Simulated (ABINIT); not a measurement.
# Ge2Mo in ABINIT: the effect of potentials

Ge2Mo:

```
CELL_PARAMETERS angstrom
-1.66010 1.66010 4.09319
1.66010 -1.66010 4.09319
1.66010 1.66010 -4.09319
ATOMIC_POSITIONS crystal
Mo 0.00000 0.00000 0.00000
Ge 0.33833 0.33833 0.00000
Ge 0.66167 0.66167 0.00000
```

The cell comes from a database or a generator and needn't be the stable form of this composition.

Alike in all runs:

```yaml
Program: ABINIT 10.8.3 (patched build)
Task: single point
Functional: PBEsol
k_mesh: 7 × 7 × 7
Occupations: fermi-dirac, width 0.05 eV
Spin: no spin polarisation
```

One run gave: pressure -2.3 GPa; largest force 0.05 eV/Å. Which potentials did it use?
A. PseudoDojo NC SR PBEsol v0.4.1 standard
B. JTH PAW PBE v2.0
C. PseudoDojo NC SR PBEsol v0.4 stringent

B.

```csv
potentials,cutoff,pressure (GPa),largest force (eV/Å)
PseudoDojo NC SR PBEsol v0.4.1 standard,1088 eV,-2.1,0.04
PseudoDojo NC SR PBEsol v0.4 stringent,1687 eV,-2.2,0.04
JTH PAW PBE v2.0,599 eV,-2.3,0.05
```

Caveats: all runs use coarse meshes; the PAW data sets were made with another functional, which shifts forces and pressure a little (some runs).

The runs don't all hold the same shells in valence.

Timing: 3 timed runs behind this (PBEsol single point; inputs of 3 atoms) took 84 s to 6.6 min of wall time each, on one thread of Intel Xeon 6975P-C (Granite Rapids). Launch command: `abinit run.abi > log 2>&1`. The hosts were shared with other jobs, which can slow a run.
